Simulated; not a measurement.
Input and command of a calculation (plane waves; scalar-relativistic PAW potentials unless the input names others):

```yaml
crystal:
  lattice:
    - [8.8355482604, 0.0, 0.0]
    - [-4.4177741302, 7.6518092499, 0.0]
    - [0.0, 0.0, 5.9866678155]
  atoms:
    - { symbol: Zr, position: [0.3333333333, 0.6666666667, 0.0] }
    - { symbol: Zr, position: [0.6666666667, 0.3333333333, 0.5] }
    - { symbol: Zr, position: [0.6666666667, 0.3333333333, 0.0] }
    - { symbol: Zr, position: [0.3333333333, 0.6666666667, 0.5] }
    - { symbol: Zr, position: [0.2804135466, 0.0, 0.25] }
    - { symbol: Zr, position: [0.2804135466, 0.2804135466, 0.75] }
    - { symbol: Zr, position: [0.0, 0.7195864534, 0.75] }
    - { symbol: Zr, position: [0.0, 0.2804135466, 0.25] }
    - { symbol: Zr, position: [0.7195864534, 0.7195864534, 0.25] }
    - { symbol: Zr, position: [0.7195864534, 0.0, 0.75] }
    - { symbol: Sn, position: [0.0, 0.0, 0.0] }
    - { symbol: Sn, position: [0.0, 0.0, 0.5] }
    - { symbol: Sn, position: [0.6136022862, 0.0, 0.25] }
    - { symbol: Sn, position: [0.6136022862, 0.6136022862, 0.75] }
    - { symbol: Sn, position: [0.0, 0.3863977138, 0.75] }
    - { symbol: Sn, position: [0.0, 0.6136022862, 0.25] }
    - { symbol: Sn, position: [0.3863977138, 0.3863977138, 0.25] }
    - { symbol: Sn, position: [0.3863977138, 0.0, 0.75] }
basis:
  ecutwfc: 420
kpoints:
  mp_grid: { grid: [6, 6, 6] }
hamiltonian:
  xc: pbe
  pseudopotentials: { kind: nc }
scf:
  occupations: { method: gaussian, width: 0.1 }
  max_iter: 100
output:
  forces: true
  eigenvalues: true
  stress: true
magnetization:
  spin_polarized: true
  spin_orbit: true
```

```bash
dft run input.yaml --threads 1 --pin off --max-ram 2560MiB --backend cpu --events-out ev --progress --plain --runs-dir out
```

Q: Will this input run?

A: The program refuses it, because of spin-orbit coupling on scalar files and without noncollinear: true (magnetization: not typed → {"spin_polarized": true, "spin_orbit": true}; hamiltonian.pseudopotentials: not typed → {"kind": "nc"}). Without those keys it is accepted.

Abridged log:
```
Error: 2 input errors — fix all and re-run
  1. inconsistent input (magnetization.spin_orbit, magnetization.noncollinear): true requires noncollinear: true — spin–orbit coupling acts on 2-spinor wavefunctions; set both flags
  2. inconsistent input (magnetization.spin_orbit, hamiltonian.pseudopotentials.kind): true requires a fully-relativistic hamiltonian.pseudopotentials.kind (nc_fr or paw_fr), or kind: all_electron without datasets and paw, which then solves Dirac's equation on LAPW. paw_fr resolves this project's PAW files (source: dft) by j as it reads them
```